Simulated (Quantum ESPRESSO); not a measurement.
**CuPd (Skaergaardite): phonons and electron-phonon coupling with PBE**

CuPd (Skaergaardite):

```
CELL_PARAMETERS angstrom
2.98800 0.00000 0.00000
0.00000 2.98800 0.00000
0.00000 0.00000 2.98800
ATOMIC_POSITIONS crystal
Pd 0.50000 0.50000 0.50000
Cu 0.00000 0.00000 0.00000
```

```
Program             : Quantum ESPRESSO 7.5
Task                : phonons and electron-phonon coupling
Functional          : PBE
Potentials or basis : GBRV 1.5 PBE
Cutoff              : 762 eV
Density cutoff      : 6095 eV
k mesh              : 6 × 6 × 6
Occupations         : methfessel-paxton, width 0.272 eV
Spin                : no spin polarisation
Mixing beta         : 0.5
Most SCF iterations : 120
SCF threshold       : 4e-10 Ry
q mesh              : 2 × 2 × 2
```

The relaxed volume is 13.73 Å³/atom, the relaxed cell is a = 3.017 Å, b = 3.017 Å, c = 3.017 Å, α = 90.00°, β = 90.00°, γ = 90.00° and the space group after relaxing (to 0.05 Å) is Pm-3m (No. 221). The pressure after relaxing is 0.1 GPa, the band gap on the k mesh is none (metal or under the smearing width) and the highest phonon frequency is 226 cm⁻¹. The zero-point energy is 0.027 eV/atom.

The path:
| step | energy change (eV) | largest force (eV/Å) | pressure (GPa) | volume (Å³) |
| --- | --- | --- | --- | --- |
| 1 | 0.0000 | 0.0000 | 4.96 | 26.68 |
| 2 | -0.0117 | 0.0000 | 0.60 | 27.36 |
| 3 | -0.0118 | 0.0000 | 0.04 | 27.45 |
| 4 | -0.0119 | 0.0000 | 0.00 | 27.46 |

Final structure:
```xyz
2
Lattice="3.0170 0.0000 0.0000 0.0000 3.0170 0.0000 0.0000 0.0000 3.0170" Properties=species:S:1:pos:R:3 pbc="T T T"
Pd    1.5085    1.5085    1.5085
Cu    0.0000    0.0000    0.0000
```

Levels at points of the mesh, in eV from the Fermi level:
| k point | band 13 | band 14 | band 15 | band 16 | band 17 | band 18 | band 19 | band 20 | band 21 | band 22 |
| --- | --- | --- | --- | --- | --- | --- | --- | --- | --- | --- |
| (0.00, 0.00, 0.00) | -2.43 | -1.17 | -1.17 | -0.24 | -0.24 | -0.24 | 8.73 | 8.73 | 8.73 | 15.62 |
| (0.00, 0.00, -0.50) | -2.17 | -1.95 | -1.95 | -1.60 | -1.11 | -0.69 | 0.93 | 14.56 | 15.42 | 15.42 |
| (0.00, -0.50, -0.50) | -1.30 | -1.09 | -0.38 | -0.08 | -0.08 | 0.75 | 0.75 | 6.40 | 6.58 | 15.26 |
| (-0.50, -0.50, -0.50) | -2.60 | -1.28 | -1.28 | -0.33 | -0.33 | 6.13 | 7.72 | 7.72 | 7.72 | 8.98 |

Phonon frequencies in cm⁻¹ (negative: imaginary):
| q point | frequencies |
| --- | --- |
| (0.000, 0.000, 0.000) | 0 0 0 205 205 205 |
| (0.000, 0.350, 0.000) | 107 107 134 186 186 194 |
| (0.200, 0.500, 0.000) | 96 115 124 173 202 206 |
| (0.464, 0.464, 0.000) | 39 45 118 168 225 226 |
| (0.214, 0.214, 0.000) | 43 90 137 173 190 217 |
| (0.028, 0.028, 0.028) | 12 12 26 204 205 205 |
| (0.222, 0.222, 0.222) | 81 81 127 180 205 205 |
| (0.417, 0.417, 0.417) | 113 134 134 176 176 190 |
| (0.367, 0.500, 0.367) | 105 109 147 163 193 195 |
| (0.133, 0.500, 0.133) | 97 122 131 173 197 203 |
| (0.500, 0.500, 0.091) | 48 48 121 167 223 223 |
| (0.500, 0.500, 0.409) | 132 132 149 161 178 178 |

Phonon frequencies at the corners of the path (cm⁻¹, interpolated; i marks imaginary ones):
| point | frequencies |
| --- | --- |
| Γ | 0 0 0 205 205 205 |
| X | 127 127 163 175 175 180 |
| M | 39 39 118 168 226 226 |
| R | 152 152 152 160 160 160 |

Phonon states per cell in windows of 20 cm⁻¹ (negative: imaginary):
| from (cm⁻¹) | total | Pd | Cu |
| --- | --- | --- | --- |
| 0 | 0.00 | 0.00 | 0.00 |
| 20 | 0.02 | 0.02 | 0.01 |
| 40 | 0.25 | 0.15 | 0.10 |
| 60 | 0.58 | 0.35 | 0.22 |
| 80 | 0.64 | 0.41 | 0.23 |
| 100 | 0.59 | 0.42 | 0.17 |
| 120 | 0.84 | 0.72 | 0.11 |
| 140 | 0.09 | 0.07 | 0.02 |
| 160 | 0.75 | 0.06 | 0.69 |
| 180 | 0.86 | 0.24 | 0.62 |
| 200 | 1.23 | 0.49 | 0.74 |
| 220 | 0.13 | 0.06 | 0.07 |

Harmonic thermodynamics per atom at this volume (zero-point energy 27.3 meV, Debye temperature from the second moment 290 K):
| T (K) | free energy (meV) | entropy (k_B) | heat capacity Cv (k_B) |
| --- | --- | --- | --- |
| 50 | 26.7 | 0.48 | 0.99 |
| 100 | 22.3 | 1.55 | 2.07 |
| 200 | 1.1 | 3.24 | 2.71 |
| 298.15 | -31.2 | 4.36 | 2.86 |
| 500 | -121.2 | 5.86 | 2.95 |
| 800 | -292.2 | 7.26 | 2.98 |

Electron-phonon coupling by broadening of the double delta (levels on a 18 × 18 × 18 mesh):
| broadening (eV) | λ | N(E_F) (states/eV a spin and cell) | ω_log (K) | Tc, μ* 0.10 (K) | Tc, μ* 0.13 (K) |
| --- | --- | --- | --- | --- | --- |
| 0.07 | 0.13 | 0.819 | 154 | 0.0 | 0.0 |
| 0.14 | 0.13 | 0.745 | 151 | 0.0 | 0.0 |
| 0.20 | 0.15 | 0.703 | 146 | 0.0 | 0.0 |
| 0.27 | 0.16 | 0.686 | 142 | 0.0 | 0.0 |
| 0.34 | 0.16 | 0.673 | 140 | 0.0 | 0.0 |
| 0.41 | 0.16 | 0.658 | 138 | 0.0 | 0.0 |
| 0.48 | 0.17 | 0.645 | 137 | 0.0 | 0.0 |
| 0.54 | 0.17 | 0.636 | 136 | 0.0 | 0.0 |
| 0.61 | 0.17 | 0.631 | 136 | 0.0 | 0.0 |
| 0.68 | 0.18 | 0.630 | 136 | 0.0 | 0.0 |

The same from a weighted sum over the computed q points, without interpolation:
| broadening (eV) | λ | ω_log (K) | Tc, μ* 0.10 (K) | Tc, μ* 0.13 (K) |
| --- | --- | --- | --- | --- |
| 0.07 | 0.22 | 87 | 0.0 | 0.0 |
| 0.14 | 0.18 | 103 | 0.0 | 0.0 |
| 0.20 | 0.18 | 108 | 0.0 | 0.0 |
| 0.27 | 0.19 | 105 | 0.0 | 0.0 |
| 0.34 | 0.20 | 102 | 0.0 | 0.0 |
| 0.41 | 0.21 | 98 | 0.0 | 0.0 |
| 0.48 | 0.22 | 95 | 0.0 | 0.0 |
| 0.54 | 0.24 | 92 | 0.0 | 0.0 |
| 0.61 | 0.25 | 90 | 0.0 | 0.0 |
| 0.68 | 0.26 | 88 | 0.0 | 0.0 |

Eliashberg function at a broadening of 0.27 eV:
| cm⁻¹ | α²F |
| --- | --- |
| 6 | 0.000 |
| 17 | 0.000 |
| 29 | 0.000 |
| 40 | 0.003 |
| 52 | 0.023 |
| 63 | 0.051 |
| 75 | 0.065 |
| 86 | 0.064 |
| 98 | 0.068 |
| 109 | 0.045 |
| 121 | 0.102 |
| 132 | 0.053 |
| 144 | 0.010 |
| 155 | 0.000 |
| 167 | 0.040 |
| 178 | 0.076 |
| 190 | 0.039 |
| 201 | 0.064 |
| 213 | 0.070 |
| 224 | 0.003 |

Coupling and linewidth of each mode at the computed q points (broadening 0.27 eV):
```
                    q                     cm⁻¹                 λ of the modes  linewidths (GHz)
  (0.00, 0.00, -0.50)  127 127 163 175 175 180  0.02 0.02 0.01 0.01 0.01 0.02       3 3 2 2 2 4
 (0.00, -0.50, -0.50)    39 39 118 168 226 226  0.13 0.14 0.04 0.00 0.00 0.00       2 2 5 1 2 2
(-0.50, -0.50, -0.50)  152 152 152 160 160 160  0.02 0.02 0.02 0.07 0.07 0.07    4 3 3 13 14 13
```

It took 11 min on 1 thread of AMD EPYC 9R45 96-Core Processor (Zen 5) (shared host), peak memory 0.25 GiB.

Caveat: the k mesh is coarse; the mesh is thin for the phonons of a metal; λ from interpolated matrix elements is rough: modes that symmetry makes equal can differ by tens of percent; the q mesh is small, so phonon branches between its points and thermal values are rough.
